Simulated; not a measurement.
# Varying the input for NbPd₃

All trials start from this input:

```yaml
crystal:
  lattice:
    - [-1.935, 1.935, 3.98]
    - [1.935, -1.935, 3.98]
    - [1.935, 1.935, -3.98]
  atoms:
    - { symbol: Nb, position: [0.0, 0.0, 0.0] }
    - { symbol: Pd, position: [0.75, 0.25, 0.5] }
    - { symbol: Pd, position: [0.25, 0.75, 0.5] }
    - { symbol: Pd, position: [0.5, 0.5, 0.0] }
basis:
  ecutwfc: 420
kpoints:
  mp_grid: { grid: [6, 6, 6] }
hamiltonian:
  xc: pbe
scf:
  occupations: { method: gaussian, width: 0.1 }
output:
  forces: true
  stress: true
  eigenvalues: true
```

Command:

```bash
dft run input.yaml --threads 1 --pin off --max-ram 1331MiB --backend cpu --events-out ev --progress --plain --runs-dir out
```

The run converges in 6 SCF iterations on 30 irreducible k-points: pressure 10.25 GPa, no gap.

The inputs are trials, many of them unsound on purpose. Their numbers show the effect of the settings and aren't properties of the material. Each trial's input is given as a difference from the reference's; energies are extrapolated to zero smearing where there is one, and pressure is positive in compression. Charged cells sit in a uniform background, and their pressures hang on that convention.

Trial 1:

```diff
 scf:
-  occupations: { method: gaussian, width: 0.1 }
+  occupations: { method: none }
+  lower_state_search: "off"
+  n_extra_bands: 1
+  max_iter: 74
```

The program refuses the input:

```text
Error: YAML parse error: error: line 18 column 26: unknown occupation method `none` (expected fermi_dirac | gaussian | methfessel_paxton | cold | fixed | tetrahedron | tetrahedron_uncorrected | explicit)
```

Next try, with these keys changed back:

```diff
 scf:
-  occupations: { method: none }
+  occupations: { method: gaussian, width: 0.1 }
```

The run converges in 7 SCF iterations on 30 irreducible k-points: the reference's energy to 0.01 meV per atom, pressure 10.25 GPa, no gap.

Trial 2 (volume scaled):

```diff
 crystal:
   lattice:
-    - [-1.935, 1.935, 3.98]
-    - [1.935, -1.935, 3.98]
-    - [1.935, 1.935, -3.98]
+    - [-2.1951553205, 2.1951553205, 4.5150998323]
+    - [2.1951553205, -2.1951553205, 4.5150998323]
+    - [2.1951553205, 2.1951553205, -4.5150998323]
   atoms:
-    - { symbol: Nb, position: [0.0, 0.0, 0.0] }
-    - { symbol: Pd, position: [0.75, 0.25, 0.5] }
-    - { symbol: Pd, position: [0.25, 0.75, 0.5] }
-    - { symbol: Pd, position: [0.5, 0.5, 0.0] }
+    - { symbol: Nb, position: [0.0, 0.0, 0.0], spin: -0.1 }
+    - { symbol: Pd, position: [0.75, 0.25, 0.5], spin: 0.1 }
+    - { symbol: Pd, position: [0.25, 0.75, 0.5], spin: 0.1 }
+    - { symbol: Pd, position: [0.5, 0.5, 0.0], spin: 0.1 }
+total_charge: 1
 kpoints:
-  mp_grid: { grid: [6, 6, 6] }
+  mp_grid: { kspacing: 0.82 }
 hamiltonian:
+  dispersion: d4
 scf:
+  lower_state_search: "off"
+  max_iter: 100
 output:
+  populations: true
+magnetization:
+  spin_polarized: true
+accuracy: low
```

The run converges in 19 SCF iterations on 6 irreducible k-points: pressure -30.69 GPa (with the neutralising background of the charged cell), no gap, cell moment 0.00 μB. It warns that the starting moments were lost.

Trial 3:

```diff
 basis:
+  xc_grid: 2
 kpoints:
-  mp_grid: { grid: [6, 6, 6] }
+  mp_grid: { kspacing: 1.1 }
 hamiltonian:
-  xc: pbe
+  xc: pw92
 scf:
-  occupations: { method: gaussian, width: 0.1 }
+  occupations: { method: tetrahedron }
 output:
+  efg: {}
+magnetization:
+  spin_polarized: true
```

The run converges in 15 SCF iterations on 6 irreducible k-points: pressure -4.13 GPa, no gap, cell moment 0.42 μB. It warns that the printed bands weren't solved further after the SCF; that field gradients leave spin–orbit coupling out; that no starting moments were given; that the state wasn't tested for a lower one; that forces and stress under tetrahedra may miss the energy's slope.

Trial 4:

```diff
+total_charge: 2
 basis:
-  ecutwfc: 420
+  ecutwfc: "33 Ry"
 kpoints:
-  mp_grid: { grid: [6, 6, 6] }
+  mp_grid: { grid: [2, 2, 2] }
 hamiltonian:
-  xc: pbe
+  xc: pw92
 scf:
-  occupations: { method: gaussian, width: 0.1 }
+  occupations: { method: gaussian, width: 0.03 }
+  eigensolver: { kind: davidson, full_accuracy: true }
+  max_iter: 93
```

The run converges in 8 SCF iterations on 4 irreducible k-points: pressure -5.70 GPa (with the neutralising background of the charged cell), no gap.

Trial 5 (one atom moved):

```diff
 crystal:
   atoms:
-    - { symbol: Pd, position: [0.25, 0.75, 0.5] }
+    - { symbol: Pd, position: [0.2629198966, 0.75, 0.5129198966] }
 kpoints:
-  mp_grid: { grid: [6, 6, 6] }
+  mp_grid: { grid: [1, 1, 1] }
 scf:
-  occupations: { method: gaussian, width: 0.1 }
+  occupations: { method: methfessel_paxton, width: 0.17 }
```

The run converges in 12 SCF iterations on 1 irreducible k-point: energy 194 meV per atom above the reference, pressure 13.52 GPa, largest force 0.306 eV/Å, no gap.

Trial 6:

```diff
+total_charge: -1
-basis:
-  ecutwfc: 420
+basis: {}
 kpoints:
-  mp_grid: { grid: [6, 6, 6] }
+  mp_grid: { grid: [2, 2, 7] }
 hamiltonian:
+  hubbard: { sites: [{ species: Pd, l: d, u_eff: 1.2 }] }
 scf:
-  occupations: { method: gaussian, width: 0.1 }
+  occupations: { method: tetrahedron }
+  max_iter: 60
```

The run converges in 11 SCF iterations on 12 irreducible k-points: pressure 13.06 GPa (with the neutralising background of the charged cell), largest force 0.002 eV/Å, no gap. It warns that the printed bands weren't solved further after the SCF; that the count of filled bands differs between k-points; that the mesh lowers the symmetry; that forces and stress under tetrahedra may miss the energy's slope. Under a U the state reached may not be the lowest.

Trial 7:

```diff
 basis:
-  ecutwfc: 420
+  ecutwfc: 240
+accuracy: low
```

The run converges in 7 SCF iterations on 30 irreducible k-points: energy 2.15 eV per atom above the reference, pressure 20.09 GPa (unreliable at so low a cutoff), no gap. It warns that the cutoff lies under the recommended one, 420 eV for these potentials.

Trial 8:

```diff
 hamiltonian:
-  xc: pbe
+  xc: revpbe
```

The run converges in 6 SCF iterations on 30 irreducible k-points: pressure 13.30 GPa, no gap.

Trial 9:

```diff
+accuracy: high
```

The run converges in 9 SCF iterations on 30 irreducible k-points: the reference's energy to 0.01 meV per atom, pressure 10.25 GPa, no gap.

Trial 10:

```diff
 kpoints:
-  mp_grid: { grid: [6, 6, 6] }
+  mp_grid: { kspacing: 0.95 }
 hamiltonian:
+  hubbard: { sites: [{ species: Pd, l: d, u: 3.3, j: 0.49 }] }
 scf:
+  max_iter: 80
+  convergence: { dr2_threshold: "1e-11 eV" }
```

The run converges in 13 SCF iterations on 6 irreducible k-points: pressure 12.23 GPa, no gap. It warns that the count of filled bands differs between k-points.

Trial 11:

```diff
 hamiltonian:
+  dispersion: rvv10
 scf:
+  max_iter: 81
```

The program refuses the input:

```text
Error: inconsistent input (hamiltonian.dispersion, hamiltonian.xc): `dispersion: rvv10` has no transferable b for PBE exchange — Sabatini et al. (2013) fitted b=6.3 to rPW86, and the PBE refits of Peng & Perdew (2017) are task-dependent (b=6.6 S22 / b=10.0 layered). Use `xc: {exchange: rpw86 …
```

Trial 12:

```diff
 basis:
-  ecutwfc: 420
+  ecutwfc: 500
 kpoints:
-  mp_grid: { grid: [6, 6, 6] }
+  mp_grid: { grid: [1, 6, 4] }
 hamiltonian:
-  xc: pbe
+  xc: r2scan
 scf:
+  max_iter: 300
```

The run converges in 9 SCF iterations on 14 irreducible k-points: pressure 3.22 GPa, largest force 1.203 eV/Å, no gap. It warns that the mesh lowers the symmetry.

Time and hardware: 12 of the runs behind this (inputs of 4 atoms) took 4.4 to 15 s of wall time each (median 8.8 s), on one thread (processor not recorded). For example: PBE single point (5 runs), 4.4 to 9.5 s each; revPBE single point, 8.3 s; PBE+U single point (2 runs), 7.1 to 15 s each; PBE+D4 single point, 15 s; r2SCAN single point, 15 s. Each time covers all that its run computed. The program was a development build.
